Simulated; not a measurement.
# LiGaH8N4, one structure, two calculations

Cell: a Materials Project structure (computed, not necessarily an observed phase), taken as it stands.

Space group P2_1 (No. 4); a = 6.1912, b = 7.9848, c = 6.6005 Å, β = 104.11°.

| site | Wyckoff | site symmetry | x | y | z |
| --- | --- | --- | --- | --- | --- |
| Li | 2a | 1 | 0.3530 | 0.0431 | 0.5969 |
| Ga | 2a | 1 | 0.8468 | 0.8263 | 0.6352 |
| H5 | 2a | 1 | 0.2232 | 0.8607 | 0.8673 |
| H7 | 2a | 1 | 0.2339 | 0.7350 | 0.6782 |
| H9 | 2a | 1 | 0.6205 | 0.8667 | 0.2686 |
| H11 | 2a | 1 | 0.8730 | 0.8076 | 0.2613 |
| H13 | 2a | 1 | 0.7058 | 0.9960 | 0.8879 |
| H15 | 2a | 1 | 0.7822 | 0.1218 | 0.7260 |
| H17 | 2a | 1 | 0.6185 | 0.6445 | 0.8105 |
| H19 | 2a | 1 | 0.8598 | 0.5580 | 0.8407 |
| N21 | 2a | 1 | 0.1687 | 0.8474 | 0.7086 |
| N23 | 2a | 1 | 0.7490 | 0.7899 | 0.3374 |
| N25 | 2a | 1 | 0.6987 | 0.0117 | 0.7325 |
| N27 | 2a | 1 | 0.7381 | 0.6177 | 0.7317 |

One atom of each set is listed.

First run. All values are calculated (DFT, PBE, plane waves and PAW, scalar-relativistic, 420 eV cutoff, Γ-centred 5×4×5 k-points, Fermi–Dirac smearing 0.02 eV), not measured.

```json
{"site": "Li", "V_zz (10²¹ V/m²)": "0.056", "η": "0.42"}
{"site": "Ga", "V_zz (10²¹ V/m²)": "-1.61", "η": "0.75"}
{"site": "H5", "V_zz (10²¹ V/m²)": "3.68", "η": "0.09"}
{"site": "H7", "V_zz (10²¹ V/m²)": "3.69", "η": "0.10"}
{"site": "H9", "V_zz (10²¹ V/m²)": "3.77", "η": "0.11"}
{"site": "H11", "V_zz (10²¹ V/m²)": "3.70", "η": "0.12"}
{"site": "H13", "V_zz (10²¹ V/m²)": "3.70", "η": "0.10"}
{"site": "H15", "V_zz (10²¹ V/m²)": "3.64", "η": "0.10"}
{"site": "H17", "V_zz (10²¹ V/m²)": "3.65", "η": "0.10"}
{"site": "H19", "V_zz (10²¹ V/m²)": "3.71", "η": "0.10"}
{"site": "N21", "V_zz (10²¹ V/m²)": "-6.31", "η": "0.64"}
{"site": "N23", "V_zz (10²¹ V/m²)": "-6.95", "η": "0.56"}
{"site": "N25", "V_zz (10²¹ V/m²)": "-6.72", "η": "0.56"}
{"site": "N27", "V_zz (10²¹ V/m²)": "-6.55", "η": "0.60"}
```

Second run. The same atoms and settings, except that the functional is r2SCAN and the cutoff is 500 eV.

(1) Given the first result, estimate the second.

## Answers

(1) 

```json
{"site": "Li", "V_zz": "0.054", "η": "0.45", "change of V_zz": "0.00"}
{"site": "Ga", "V_zz": "-1.63", "η": "0.79", "change of V_zz": "-0.02"}
{"site": "H5", "V_zz": "3.64", "η": "0.10", "change of V_zz": "-0.04"}
{"site": "H7", "V_zz": "3.65", "η": "0.11", "change of V_zz": "-0.04"}
{"site": "H9", "V_zz": "3.73", "η": "0.12", "change of V_zz": "-0.04"}
{"site": "H11", "V_zz": "3.66", "η": "0.12", "change of V_zz": "-0.04"}
{"site": "H13", "V_zz": "3.66", "η": "0.10", "change of V_zz": "-0.04"}
{"site": "H15", "V_zz": "3.60", "η": "0.11", "change of V_zz": "-0.04"}
{"site": "H17", "V_zz": "3.61", "η": "0.11", "change of V_zz": "-0.04"}
{"site": "H19", "V_zz": "3.67", "η": "0.11", "change of V_zz": "-0.04"}
{"site": "N21", "V_zz": "-6.55", "η": "0.66", "change of V_zz": "-0.24"}
{"site": "N23", "V_zz": "-7.15", "η": "0.59", "change of V_zz": "-0.20"}
{"site": "N25", "V_zz": "-6.97", "η": "0.58", "change of V_zz": "-0.25"}
{"site": "N27", "V_zz": "-6.75", "η": "0.63", "change of V_zz": "-0.20"}
```

The largest change of V_zz is on N25, from -6.72 to -6.97. In per cent, |V_zz| changes by +1 on Ga, -1 on H, +3 to +4 on N (all sites that start above 0.5).

With these PAW files V_zz is typically within 2 to 3 % of all-electron values, but misses above 10 % occur on Li.
For the second run: The largest force is 0.5 eV/Å, so the atoms aren't at the calculated equilibrium and relaxing them would move these values.

Of two timed runs behind this (inputs of 28 atoms), the shorter needed 94 s of wall time and the longer 3.1 min, on one thread of Intel Xeon Platinum 8375C (Ice Lake). Launch command: `dft run input.yaml --threads 1 --pin off --max-ram 2560MiB --backend cpu --events-out ev --progress --plain --runs-dir out`. The hosts were shared, and the program was a development build.
